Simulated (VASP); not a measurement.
Set up this calculation in VASP 6.6.1, as the native input.

| Quantity | Value |
| --- | --- |
| Task | single point |
| Functional | PBE |
| Potentials or basis | VASP PAW PBE potentials, release 64 (Sr_sv, As, N) |
| Cutoff | 520 eV |
| k mesh | 5 × 5 × 5 |
| Occupations | fermi-dirac, width 0.05 eV |
| Spin | no spin polarisation |
| Further INCAR settings | ALGO = Normal; EDIFF = 1e-07; NBANDS = 28 |

The structure of Sr3AsN lies in POSCAR:

```
Sr3AsN
1.0
    5.0956693900      0.0000000000      0.0000000000
    0.0000000000      5.0956693900      0.0000000000
    0.0000000000      0.0000000000      5.0956693900
Sr As N
3 1 1
Direct
    0.5010730000      0.4939540000      0.0022360000
    0.5058400000     -0.0000880000      0.4920160000
    0.0086640000      0.5044480000      0.5063470000
    0.0020740000      0.0045810000      0.0012430000
    0.4983090000      0.5116480000      0.5051070000
```

The cell comes from a database or a generator and needn't be the stable form of this composition.

The cell isn't the ideal one: atoms moved at random, drawn with an rms of 0.05 Å.

The input as run:

INCAR

```
SYSTEM = Sr3AsN
  PREC = Accurate
  ENCUT = 520
  EDIFF = 1E-7
  ISMEAR = -1
  SIGMA = 0.05
  LREAL = .FALSE.
  LASPH = .TRUE.
  NELM = 80
  ALGO = Normal
  ISIF = 2
  LWAVE = .FALSE.
  LCHARG = .TRUE.
  GGA = PE
  LELF = .TRUE.
  LVHAR = .TRUE.
  NBANDS = 28
```

KPOINTS

```
regular mesh
0
G
  5 5 5
  0 0 0
```

Potentials or basis: VASP PAW PBE potentials, release 64 (Sr_sv, As, N).

The run is started by

```bash
$ cat potpaw_PBE.64/Sr_sv/POTCAR potpaw_PBE.64/As/POTCAR potpaw_PBE.64/N/POTCAR > POTCAR
$ mpirun -np 1 vasp_std > vasp.out
```

It gave:

```json
{
 "Pressure": "0.8 GPa",
 "Largest force": "0.261 eV/Å",
 "Band gap on the k mesh": "0.46 eV, direct"
}
```

Caveat: an odd mesh through Γ misses points on the zone boundary, where band edges often lie.

Run time: 4.7 min on 1 thread of Intel(R) Xeon(R) Platinum 8488C (Sapphire Rapids), on a shared host, peak memory 0.38 GiB.
